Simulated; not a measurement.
**ThTi₂O₆: ⁴⁹Ti nuclear quadrupole resonance**

Cell: a structure deposited in the COD, taken as it stands.

Space group C2/c (No. 15); a = 10.8080, b = 8.5800, c = 5.1960 Å, β = 115.25°.

| site | Wyckoff | site symmetry | x | y | z |
| --- | --- | --- | --- | --- | --- |
| Th | 4e | 2 | 0.5000 | 0.6910 | 0.7500 |
| Ti | 8f | 1 | 0.7300 | 0.9170 | 0.4400 |
| O7 | 8f | 1 | 0.6390 | 0.0890 | 0.5280 |
| O11 | 8f | 1 | 0.6390 | 0.7560 | 0.5300 |
| O15 | 8f | 1 | 0.1360 | 0.9570 | 0.6510 |

One atom of each set is listed; the run and its k-mesh use a cell of 18 atoms with edges of 6.90, 6.90, 5.20 Å.

Level of theory: DFT, PBE, plane waves and PAW, scalar-relativistic, 420 eV cutoff, Γ-centred 4×4×5 k-points, Fermi–Dirac smearing 0.02 eV.

⁴⁹Ti: I = 7/2, Q = 247.0 mb (year-2017 value). Static lattice, zero field.

(1) Predict the zero-field ⁴⁹Ti lines of each site.

(2) And for ⁴⁷Ti (I = 5/2, Q = 302.0 mb) on Ti?

Results:

(1) For I = 7/2 and η = 0 the lines are |C_Q|/14 times 1, 2 and 3; η shifts the lowest up most. At large η the states mix, and weaker lines appear at sums of the main ones; lines under 5 % of the strongest are left out.

```
site  atoms  V_zz (10²¹ V/m²)  C_Q (MHz)     η  line frequencies (MHz)
  Ti      4             -2.47      -14.8  0.78  1.92, 2.36, 2.96, 4.28
```

(2) C_Q scales with Q to -18.1 MHz, with lines at 4.12, 4.95, 9.07 MHz.

The largest force is 0.3 eV/Å, so the atoms aren't at the calculated equilibrium and relaxing them would move these values.

Cost: a run of the calculation behind this (18 atoms in its input) took 27 s of wall time on one thread of Intel Xeon 6975P-C (Granite Rapids). Command: `dft run input.yaml --threads 1 --pin off --max-ram 3072MiB --backend cpu --events-out ev --progress --plain --runs-dir out`. The host was shared, and the program was a development build.
